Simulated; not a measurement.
# Magnetovolume behaviour of GdGa (Cmcm)

```xyz
4
Lattice="2.1272 -5.5381 0.0000 2.1272 5.5381 0.0000 0.0000 0.0000 4.1430" Properties=species:S:1:pos:R:3 pbc="T T T"
Gd    2.1272   -1.5957    3.1072
Gd    2.1272    1.5957    1.0357
Ga    2.1272   -4.7665    3.1072
Ga    2.1272    4.7665    1.0357
```

The reference geometry is a structure from the Materials Project; nothing is relaxed.

Common settings: PBE, 6×6×6 k mesh, Fermi–Dirac smearing of 0.05 eV. PAW means the program on its default frozen-core files; LAPW is all-electron LAPW. Site moments are integrated in spheres about the atoms, whose radii differ between the methods. Start moments of the first PAW run (μB): Gd1 7, Gd2 7.

The cell shown is scaled evenly to other volumes, and every spin-polarised run starts from the same moments.

The search for lower states is left at its default.

| V/V₀ | Å³/atom | M PAW (μB/cell) | M LAPW (μB/cell) | largest site moment, PAW (μB) | P PAW (GPa) | P LAPW (GPa) | F − F(unpolarised), PAW (meV/atom) |
| --- | --- | --- | --- | --- | --- | --- | --- |
| 0.66 | 16.11 | 14.70 | – | 6.98 | 62.2 | – | -3489 |
| 0.74 | 18.06 | 15.04 | – | 7.07 | 37.2 | – | -3619 |
| 0.8 | 19.52 | 15.17 | – | 7.10 | 24.3 | – | ? |
| 0.86 | 20.99 | 15.18 | 15.18 | 7.12 | 14.7 | 14.7 | -3725 |
| 0.92 | 22.45 | 15.17 | 15.17 | 7.13 | 7.7 | 7.7 | -3747 |
| 0.96 | 23.43 | 15.15 | – | 7.14 | 4.0 | – | -3754 |
| 1 | 24.40 | 15.12 | 15.12 | 7.14 | 1.1 | 1.1 | -3755 |
| 1.04 | 25.38 | 15.09 | 15.09 | 7.14 | -1.4 | -1.3 | -3752 |
| 1.1 | 26.84 | 15.04 | – | 7.13 | ? | – | -3742 |
| 1.25 | 30.50 | ? | – | 7.11 | -8.1 | – | -3689 |

Task: Give the missing entry: row "1.25", column "M PAW (μB/cell)".

Result: 14.94.

Task: Fill in "P PAW (GPa)" for the row "1.1".

Result: -4.1.

Task: Fill in "F − F(unpolarised), PAW (meV/atom)" for the row "0.8".

Result: -3684.

The moments survive down to the smallest volume, V/V₀ = 0.66 at 62 GPa, where the largest is 6.98 μB.

Task: How fast does the largest site moment change with volume about V₀?

Result: d ln m/d ln V ≈ ln(7.135/7.136)/ln(1.04/0.96) = 0.00. A value this small marks a localised or saturated moment.

Task: Fit a third-order Birch–Murnaghan equation to the PAW pressures of the magnetic runs between 0.85 and 1.11 V₀. What are the zero-pressure volume and bulk modulus?

Result: V = 24.81 Å³/atom (1.017 V₀), B = 62 GPa, B′ = 4.1, with a worst miss of 0.02 GPa. Cell shape and inner coordinates are held, so these aren't the relaxed crystal's values unless symmetry fixes them.

Without U a semilocal functional puts the f levels too near the Fermi level, which can change moments and the order of magnetic states; site and cell moments are spin moments. Under strong compression frozen cores are worth checking against an all-electron run. Spin–orbit coupling is left out although heavy atoms are present. With open f shells a run can end in a state that isn't the lowest. These are results for the start and cell typed. The real compound can order otherwise, in a larger cell, or not at all, since semilocal functionals at zero temperature often overstate magnetism.

Run times: 24 timed runs behind this (inputs of 4 atoms) took 6.3 s to 1.9 min of wall time each (median 17 s), on 2 threads of AMD EPYC 7B13 (Zen 3). Launch command: `dft run input.yaml --threads 2 --pin off --max-ram 6144MiB --backend cpu --events-out ev --progress --plain --runs-dir out`. The hosts were shared, so the times are rough. The program was a development build.
